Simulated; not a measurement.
Input for the program (plane-wave DFT, PAW):

```yaml
crystal:
  lattice:
    - [4.26273316, 0.0, 0.0]
    - [0.0, 4.26273316, 0.0]
    - [0.0, 0.0, 4.26273316]
  atoms:
    - { symbol: Tl, position: [0.0, 0.0, 0.0] }
    - { symbol: I, position: [0.5, 0.5, 0.5] }
basis:
  ecutwfc: 420
kpoints:
  mp_grid: { grid: [6, 6, 6] }
hamiltonian:
  xc: pbe
scf:
  occupations: { method: gaussian, width: 0.02 }
output:
  forces: true
  stress: true
  eigenvalues: true
```

Command:
```bash
dft run input.yaml --threads 1 --pin off --max-ram 1331MiB --backend cpu --events-out ev --progress --plain --runs-dir out
```

These are results of an electronic-structure code, DFT PBE, scalar-relativistic, plane waves, PAW, not measurements.

From the run's log, abridged (final results; tables in files aren't shown):

```
SCF 1 converged in 6 iterations: F = -18958.320411 eV  dr2 = 3.34e-8
SCF converged after 6 iterations
Free energy (F): -18958.320411 eV
Harris-Foulkes:  -18958.320411 eV  (|F-HF|=3.60e-8)
Internal energy: -18958.320411 eV  (E = F + TS)
E sigma→0 (E₀):  -18958.320411 eV
Fermi energy:    6.525183 eV
--- Per-component energies (eV) ---
  E_band       = -407.132102
  E_kinetic    = 519.658584
  E_local      = -2951.140086  (includes V_loc(G=0)·N_el)
  E_nonlocal   = 226.951774
  E_hartree    = 1376.725094
  E_xc         = -358.848559
  E_vxc        = -270.348731  (∫ρ·V_xc dr)
  E_paw        = -14978.140288  (= ΣΔE_a)
  E_vpaw       = -685.692356  (= ΣTr[D̂ρ^β])
  E_aug_tail   = 0.000034  (compensation charges beyond the density's cutoff)
  E_ewald      = -2793.526964
  E_smearing   =  0.000000  (= −TS)
--- Forces (eV/Å), atoms counted from 1 ---
  atom   1  Tl     0.00000000     0.00000000     0.00000000
  atom   2  I      0.00000000     0.00000000     0.00000000
--- Stress (GPa, compression-positive) ---
        0.282221       0.000000       0.000000
        0.000000       0.282221       0.000000
        0.000000       0.000000       0.282221
  P = ⅓ Tr σ = 0.2822 GPa (2.822 kbar)
--- Band table (eV; the first three rows and the last of 20) ---
  k-point 0: bands = ["-37.9408", "-37.9408", "-37.9408", "-37.9406", "-37.9406", "-5.9210", "-4.6357", "-4.6357", "-4.5425", "-4.5425", "-4.5425", "1.1919", "4.7680", "4.7680", "4.7680", "11.5196", "11.5196", "11.9357", "11.9357"]
  k-point 1: bands = ["-37.9408", "-37.9408", "-37.9408", "-37.9406", "-37.9404", "-5.8498", "-4.6344", "-4.6172", "-4.5507", "-4.5507", "-4.5418", "0.9625", "4.8132", "4.8898", "4.8898", "10.2989", "11.5259", "11.5259", "11.6804"]
  k-point 2: bands = ["-37.9409", "-37.9409", "-37.9408", "-37.9406", "-37.9402", "-5.6965", "-4.6319", "-4.5807", "-4.5669", "-4.5669", "-4.5405", "0.4909", "5.1435", "5.1631", "5.1631", "8.5065", "10.7360", "10.7360", "12.1161"]
  k-point 19: bands = ["-37.9410", "-37.9410", "-37.9410", "-37.9398", "-37.9398", "-5.2289", "-4.6132", "-4.6132", "-4.6132", "-4.5106", "-4.5106", "2.1878", "4.0217", "4.0217", "4.0217", "7.4092", "7.4092", "7.4092", "18.0342"]
```

The calculation finished and met its thresholds.

Spin–orbit coupling is left out, which can shift energies with elements as heavy as these.

Time and hardware: the PBE single point behind this (2 atoms in its input) took 2.2 s on one thread (processor not recorded). The program was a development build.
